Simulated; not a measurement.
# A series in volume scale on CdTe

All results are calculated. Free energy against uniform scaling of the volume at fixed shape and fractions; periodic cell, basis, potentials, k mesh and filling as listed.

The cell before it is scaled or strained (space group P6_3mc, No. 186):
```
cell vectors (Å)
   4.6333     0.0000     0.0000
  -2.3166     4.0125     0.0000
   0.0000     0.0000     7.6024
atoms (fractions of the cell vectors)
Cd  0.33333  0.66667  0.00036
Cd  0.66667  0.33333  0.50036
Te  0.33333  0.66667  0.37464
Te  0.66667  0.33333  0.87464
```

Settings of every row: functional PBEsol; dispersion none; potentials PAW; wave cutoff 435.38 eV; density cutoff 1741.5 eV; k mesh 6x6x4; k shift 0x0x0; occupations cold; smearing width 0.05 eV; spin none.

Limits: coarse k mesh, up to 40 meV an atom off; no spin-orbit coupling, which can matter with elements this heavy; the cell comes from a prototype or a list of computed structures and needn't be the stable phase.

```
row  volume scale  V (Å³/atom)  pressure (GPa)  energy above lowest point (meV/atom)
  1          0.92       32.508            2.33                                  11.4
  2        0.9467       33.451            0.94                                   1.9
  3        0.9733       34.391           -0.25                                     0
  4             1       35.334           -1.26                                   4.5
  5        1.0267       36.278           -2.12                                  14.5
  6        1.0533       37.218               ?                                     ?
  7          1.08       38.161           -3.48                                  47.9
```

Question: what pressure and energy above lowest point should row 6 give?

Worked fit of pressure. Take u = (V_r/V)^(2/3) − 1 with V_r = 34.862 Å³ an atom, which is twice the finite (Eulerian) strain; such expansions in the strain, on which the Birch-Murnaghan equation of state is built, carry the rest volume and the bulk modulus. The shown rows have u = 0.04771, 0.02793, 0.00911, -0.00893, -0.02619, -0.0585. Least squares give pressure = −0.773 + 56.05 × u + 179 × u² + 202 × u³ GPa; a parabola predicts inner rows, each left out in turn, worse (root mean square 0.01 against 0.0051 GPa). All shown rows lie on it to the printed digit. The pressure vanishes at u = 0.0132, or V = 34.18 Å³ an atom, and there the bulk modulus at fixed shape and fractions is B = −V dP/dV = (2/3)(1 + u) dP/du = 41.1 GPa. Letting shape and atoms relax would as a rule lower it, by much in layered, chain or molecular crystals. The withheld row has u = -0.04266, so the fit gives −0.773 + 56.05 × (-0.04266) + 179 × (-0.04266)² + 202 × (-0.04266)³ = -2.85 GPa.

The calculation gave -2.86 GPa. The fit lies 0.01 GPa (0.17 % of the column's range) above it, one unit of the last digit.

Worked fit of energy above lowest point. Take u = (V_r/V)^(2/3) − 1 with V_r = 34.862 Å³ an atom, which is twice the finite (Eulerian) strain; such expansions in the strain, on which the Birch-Murnaghan equation of state is built, carry the rest volume and the bulk modulus. The shown rows have u = 0.04771, 0.02793, 0.00911, -0.00893, -0.02619, -0.0585. Least squares give energy above lowest point = 1.49 − 251.7 × u + 9460 × u² + 3477 × u³ meV/atom; a parabola predicts inner rows, each left out in turn, worse (root mean square 0.16 against 0.029 meV/atom). All shown rows lie on it to the printed digit. Its lowest point lies at u = 0.0132, or V = 34.18 Å³ an atom, and the curvature there gives the bulk modulus at fixed shape and fractions, B = (4/9)(1 + u)² E″(u)/V = 41.1 GPa. Letting shape and atoms relax would as a rule lower it, by much in layered, chain or molecular crystals. The withheld row has u = -0.04266, so the fit gives 1.49 − 251.7 × (-0.04266) + 9460 × (-0.04266)² + 3477 × (-0.04266)³ = 29.2 meV/atom.

The calculation gave 29.2 meV/atom. The fit meets it to the printed digit.

Timing: 7 timed runs behind this (inputs of 4 atoms) needed 9.6 to 12 s of wall time each (median 11 s), on one thread of Arm Neoverse V1. The hosts were shared with other jobs. The program was a development build.
